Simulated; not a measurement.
# What DFT gives for BiSI

```xyz
12
Lattice="8.3868 0.0000 0.0000 0.0000 10.0622 0.0000 0.0000 0.0000 4.1042" Properties=species:S:1:pos:R:3 pbc="T T T"
Bi    1.0903    1.2779    1.0260
Bi    7.2965    8.7843    3.0781
Bi    5.2837    3.7532    1.0260
Bi    3.1031    6.3090    3.0781
I     4.0257    8.2510    1.0260
I     4.3611    1.8112    3.0781
I     8.2191    6.8423    1.0260
I     0.1677    3.2199    3.0781
S     6.9191    0.4025    1.0260
S     1.4677    9.6597    3.0781
S     2.7257    4.6286    1.0260
S     5.6611    5.4336    3.0781
```

The numbers come from plane-wave PAW DFT: PBE, no spin polarisation, 420 eV, 3×3×6 Γ-centred k points, fermi-dirac occupations (width 0.1 eV). Nothing was relaxed.

Which element gives electrons and which takes them?

Bader charges in e: Bi +1.21, S -0.81, I -0.40. In the mean Bi gives up most and S takes most.

Metal or insulator? Give the gap.

The gap is 1.36 eV, indirect (the least direct gap found is 1.58 eV).

Is the cell too large or too small?

The pressure is 7.1 GPa (compression positive), so with the atoms held at these fractions the cell would first expand; the forces are large, so a full relaxation may end otherwise. The principal stresses 1.4, 9.3, 10.6 GPa differ, so its shape would change too.

Which atom feels the largest force, and which way?

The largest is on I5 (and as large on other atoms): 1.64 eV/Å, components (1.01, 1.30, 0.00). It makes 135° with the line to a nearest neighbour, Bi4 at 2.97 Å, pointing away from it.

Origin: a database entry at a rescaled volume. Caveats: no spin-orbit coupling, which can shift this gap by tenths of an eV; atoms or cell far from equilibrium.

The run behind this (12 atoms in its input) needed 2.6 min of wall time on one thread (processor not recorded). The program was a development build.
